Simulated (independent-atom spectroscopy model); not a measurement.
**Cu₂WS₄: photoelectron survey**

Material: Cu₂WS₄, density 4.888 g/cm³ (from a cell in the Crystallography Open Database). Simulated without chemical shifts from Dirac-Slater cross sections, dipole angular factors and TPP-2M paths; analyser transmission is flat. The TPP-2M gap parameter is set to 0, which shortens the paths if the solid is an insulator. Listed are full shells bound by more than 14 eV, with kinetic energy above 150 eV and area above 1 % of the strongest (a doublet is listed only if both partners pass the cuts on binding and kinetic energy, and then whole if its stronger partner passes 1 %); Auger lines and the 2s levels of N, O and F are left out, and shallow levels are bands in real solids.

Conditions: photon energy 1486.7 eV, 54.7° between source and analyser.

```
binding energy (eV)  assignment  relative intensity
               31.4     W 4f7/2                33.6
               33.6     W 4f5/2                26.4
               36.8     W 5p3/2                 5.0
               45.3     W 5p1/2                 2.3
               75.1    Cu 3p3/2                19.8
               75.6        W 5s                 2.3
               77.3    Cu 3p1/2                10.3
              122.5       Cu 3s                11.3
              162.5     S 2p3/2                25.3
              163.6     S 2p1/2                12.9
              230.9        S 2s                31.9
              243.5     W 4d5/2                52.9
              255.9     W 4d3/2                36.3
              423.6     W 4p3/2                25.4
              490.4     W 4p1/2                 9.8
              594.1        W 4s                 7.9
              932.7    Cu 2p3/2               100.0
              952.3    Cu 2p1/2                50.3
             1096.7       Cu 2s                26.5
```
